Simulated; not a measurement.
# Ta2S: properties at the relaxed cell

An exercise on one series of results from a longer session: the logs are not shown, and one member is left open.

Method: DFT PBE, scalar-relativistic, plane waves, PAW.

## Starting point

Symmetry: Pbcm, No. 57, orthorhombic system. The conventional cell has a = 7.415 Å, b = 5.622 Å, c = 15.328 Å, α = 90.00°, β = 90.00°, γ = 90.00°. Around Ta (site symmetry 1) lie 3 S at 2.46 to 2.62 Å. Ta (site symmetry m) has 2 S at 2.45 Å in its first shell of neighbours. Ta (site symmetry m) is surrounded by 12 Ta at 2.81 to 2.99 Å. Ta (site symmetry 1) is surrounded by 3 S at 2.46 to 2.59 Å. Around S (site symmetry 1) lie 4 Ta at 2.45 to 2.52 Å. Around S (site symmetry 2) lie 6 Ta at 2.51 to 2.62 Å.

Coordinates:

```
CELL_PARAMETERS angstrom
7.41502 0.00000 0.00000
0.00000 5.62225 0.00000
0.00000 0.00000 15.32845
ATOMIC_POSITIONS crystal
Ta 0.28267 0.39521 0.15448
Ta 0.71733 0.60479 0.65448
Ta 0.28267 0.10479 0.84552
Ta 0.71733 0.89521 0.34552
Ta 0.71733 0.60479 0.84552
Ta 0.28267 0.39521 0.34552
Ta 0.71733 0.89521 0.15448
Ta 0.28267 0.10479 0.65448
Ta 0.35129 0.87220 0.25000
Ta 0.64871 0.12780 0.75000
Ta 0.35129 0.62780 0.75000
Ta 0.64871 0.37220 0.25000
Ta 0.99136 0.63280 0.25000
Ta 0.00864 0.36720 0.75000
Ta 0.99136 0.86720 0.75000
Ta 0.00864 0.13280 0.25000
Ta 0.09578 0.89536 0.09074
Ta 0.90422 0.10464 0.59074
Ta 0.09578 0.60464 0.90926
Ta 0.90422 0.39536 0.40926
Ta 0.90422 0.10464 0.90926
Ta 0.09578 0.89536 0.40926
Ta 0.90422 0.39536 0.09074
Ta 0.09578 0.60464 0.59074
S 0.41291 0.76669 0.09775
S 0.58709 0.23331 0.59775
S 0.41291 0.73331 0.90225
S 0.58709 0.26669 0.40225
S 0.58709 0.23331 0.90225
S 0.41291 0.76669 0.40225
S 0.58709 0.26669 0.09775
S 0.41291 0.73331 0.59775
S 0.17800 0.25000 0.00000
S 0.82200 0.75000 0.50000
S 0.82200 0.75000 0.00000
S 0.17800 0.25000 0.50000
```

This cell was relaxed beforehand with the same method: volume 17.75 Å³/atom, gap on the mesh none (metal).

Set-up of the first run:

File input.yaml:

```yaml
crystal:
  lattice:
    - [7.4150193491, 0.0, 0.0]
    - [0.0, 5.6222509348, 0.0]
    - [0.0, 0.0, 15.3284534569]
  atoms:
    - { symbol: Ta, position: [0.2826690858, 0.3952067976, 0.1544793577] }
    - { symbol: Ta, position: [0.7173309142, 0.6047932024, 0.6544793577] }
    - { symbol: Ta, position: [0.2826690858, 0.1047932024, 0.8455206423] }
    - { symbol: Ta, position: [0.7173309142, 0.8952067976, 0.3455206423] }
    - { symbol: Ta, position: [0.7173309142, 0.6047932024, 0.8455206423] }
    - { symbol: Ta, position: [0.2826690858, 0.3952067976, 0.3455206423] }
    - { symbol: Ta, position: [0.7173309142, 0.8952067976, 0.1544793577] }
    - { symbol: Ta, position: [0.2826690858, 0.1047932024, 0.6544793577] }
    - { symbol: Ta, position: [0.3512908037, 0.8721997336, 0.25] }
    - { symbol: Ta, position: [0.6487091963, 0.1278002664, 0.75] }
    - { symbol: Ta, position: [0.3512908037, 0.6278002664, 0.75] }
    - { symbol: Ta, position: [0.6487091963, 0.3721997336, 0.25] }
    - { symbol: Ta, position: [0.9913604069, 0.6328012431, 0.25] }
    - { symbol: Ta, position: [0.0086395931, 0.3671987569, 0.75] }
    - { symbol: Ta, position: [0.9913604069, 0.8671987569, 0.75] }
    - { symbol: Ta, position: [0.0086395931, 0.1328012431, 0.25] }
    - { symbol: Ta, position: [0.0957832146, 0.8953630716, 0.0907386042] }
    - { symbol: Ta, position: [0.9042167854, 0.1046369284, 0.5907386042] }
    - { symbol: Ta, position: [0.0957832146, 0.6046369284, 0.9092613958] }
    - { symbol: Ta, position: [0.9042167854, 0.3953630716, 0.4092613958] }
    - { symbol: Ta, position: [0.9042167854, 0.1046369284, 0.9092613958] }
    - { symbol: Ta, position: [0.0957832146, 0.8953630716, 0.4092613958] }
    - { symbol: Ta, position: [0.9042167854, 0.3953630716, 0.0907386042] }
    - { symbol: Ta, position: [0.0957832146, 0.6046369284, 0.5907386042] }
    - { symbol: S, position: [0.4129103396, 0.7666909409, 0.0977496879] }
    - { symbol: S, position: [0.5870896604, 0.2333090591, 0.5977496879] }
    - { symbol: S, position: [0.4129103396, 0.7333090591, 0.9022503121] }
    - { symbol: S, position: [0.5870896604, 0.2666909409, 0.4022503121] }
    - { symbol: S, position: [0.5870896604, 0.2333090591, 0.9022503121] }
    - { symbol: S, position: [0.4129103396, 0.7666909409, 0.4022503121] }
    - { symbol: S, position: [0.5870896604, 0.2666909409, 0.0977496879] }
    - { symbol: S, position: [0.4129103396, 0.7333090591, 0.5977496879] }
    - { symbol: S, position: [0.1780045467, 0.25, 0.0] }
    - { symbol: S, position: [0.8219954533, 0.75, 0.5] }
    - { symbol: S, position: [0.8219954533, 0.75, 0.0] }
    - { symbol: S, position: [0.1780045467, 0.25, 0.5] }
basis:
  ecutwfc: 420
kpoints:
  mp_grid: { grid: [6, 6, 4] }
hamiltonian:
  xc: pbesol
scf:
  occupations: { method: gaussian, width: 0.1 }
output:
  forces: true
  stress: true
  eigenvalues: true
relax:
  adjacent_minimum: "off"
  f_tol: 0.005
  max_steps: 50
  cell: { stress_tol: 0.05 }
```

Started as:

```bash
> dft run input.yaml --threads 8 --pin off --max-ram 22528MiB --backend cpu --events-out ev --progress --plain --runs-dir out
```

Steps of the session up to this table: The cell under PBEsol; Relaxing with PBE+D3(BJ); The cell under LDA; Relaxing with r2SCAN.

One of the session's tables, all rows but one given; the rest of the session is left out.

It belongs to the step «One structure, several functionals». 

| functional | a (Å) | b (Å) | c (Å) | volume (Å³/atom) |
| --- | --- | --- | --- | --- |
| PBE | 7.415 | 5.622 | 15.328 | 17.75 |
| PBEsol | ? | ? | ? | ? |
| PBE+D3(BJ) | 7.348 | 5.558 | 15.110 | 17.14 |
| LDA | 7.289 | 5.519 | 15.011 | 16.77 |
| r2SCAN | 7.388 | 5.615 | 15.256 | 17.58 |

Q: Estimate the row for PBEsol from the others.

The run gave: a (Å): 7.339; b (Å): 5.556; c (Å): 15.121; volume (Å³/atom): 17.13. In the column «a (Å)» it lies between LDA (7.289) and PBE+D3(BJ) (7.348).

Wall times with 36 atoms in the input, where recorded: PBE+D3(BJ) cell relaxation, 19 min; PBE cell relaxation, 22 min; LDA cell relaxation, 22 min; PBEsol cell relaxation, 22 min; r2SCAN cell relaxation, 35 min. They ran on 8 threads of Arm Neoverse N1. The times give a sense of scale, and aren't a controlled comparison. The hosts were shared with other jobs. The program was a development build.
